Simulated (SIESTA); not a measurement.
Runs of SIESTA 5.4.2 on MnRh. The structure is cubic, space group Pm-3m (No. 221). Conventional cell: a = 3.044 Å, b = 3.044 Å, c = 3.044 Å, α = 90.00°, β = 90.00°, γ = 90.00°. Rh (site symmetry m-3m) has 8 Mn at 2.64 Å as nearest neighbours. Mn (site symmetry m-3m) is surrounded by 8 Rh at 2.64 Å. 

```csv
task,potentials or basis,gap on the mesh (eV),pressure (GPa),moment (μB)
single point,"PseudoDojo 0.4 standard (PBEsol files), DZP (energy shift 0.003 Ry; two zetas on semicore shells)",none,-9.2,4.09
band structure,"PseudoDojo 0.4 standard (PBEsol files), SZ (energy shift 0.003 Ry)",none,3.4,4.41
band structure,"PseudoDojo 0.4 standard (PBEsol files), DZP (energy shift 0.003 Ry; two zetas on semicore shells)",none,-9.2,4.09
band structure,"PseudoDojo 0.4 standard (PBEsol files), SZP (energy shift 0.003 Ry)",none,-4.9,(a)
```

Alike in all rows: level PBEsol; spin collinear, ferromagnetic start; cell as given; k mesh 9 × 9 × 9; smearing fermi-dirac 0.05 eV; grid cutoff 800 Ry; energy shift 0.003 Ry.

Question: Estimate the missing entries.

Answer: (a) 4.05.

Caveats: short orbitals over semicore shells can move pressures by several GPa; the basis of atomic orbitals isn't converged, which shifts pressures, moduli and gaps; the basis has no polarisation orbitals (some runs).

A k mesh can miss the band edges, and the runs leave out spin-orbit coupling on Rh.

A gap of «none» marks a metal or a gap under the smearing width.

Wall times with 2 atoms in the input: PBEsol band structure (3 runs), 25 s to 2 min each; PBEsol single point, 2 min. They ran on one thread of Arm Neoverse V2. Launch command: `siesta < MnRh.fdf > MnRh.out 2>&1`. Each time covers all that its run computed. The hosts were shared with other jobs, which can slow a run.
